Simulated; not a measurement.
Here is a calculation.

Contents of input.yaml:

```yaml
crystal:
  lattice:
    - [1.2389857026, 0.7153287289, 4.0715166638]
    - [-1.2389857026, 0.7153287289, 4.0715166638]
    - [0.0, -1.4306574578, 4.0715166638]
  atoms:
    - { symbol: Cu, position: [0.0, 0.0, 0.0], spin: 0.6 }
    - { symbol: Ni, position: [0.5, 0.5, 0.5], spin: 1.0 }
kpoints:
  mp_grid: { grid: [9, 9, 9] }
scf:
  occupations: { method: fermi_dirac, width: 0.05 }
hamiltonian:
  xc: pbe
  pseudopotentials: { kind: all_electron, lapw: { basis_error: 0.001 } }
magnetization:
  spin_polarized: true
output:
  forces: true
  stress: true
relax:
  f_tol: 0.02
  max_steps: 60
  cell: { p_target: 30.0 }
```

Potentials or basis: all-electron LAPW, scalar-relativistic.

The run is started by

```bash
$ dft run input.yaml --threads 2 --pin off --max-ram 6144MiB --backend cpu --events-out ev --progress --plain --runs-dir out
```

(1) What does it give for the net moment?

(2) Predict the relaxed volume.

(3) What does it give for the absolute moment?

(4) Predict the relaxed cell.

## Answers

(1) 0.00 μB per cell.

(2) 9.95 Å³/atom.

(3) 0.00 μB per cell.

(4) a = 4.202 Å, b = 4.202 Å, c = 4.202 Å, α = 33.29°, β = 33.29°, γ = 33.29°.

Caveat: the starting moments weren't kept.

Cost: the PBE cell relaxation behind this (2 atoms in its input) needed 2.3 min on 2 threads of Arm Neoverse V1, with a peak memory of 0.65 GiB. The host was shared, and the program was a development build.
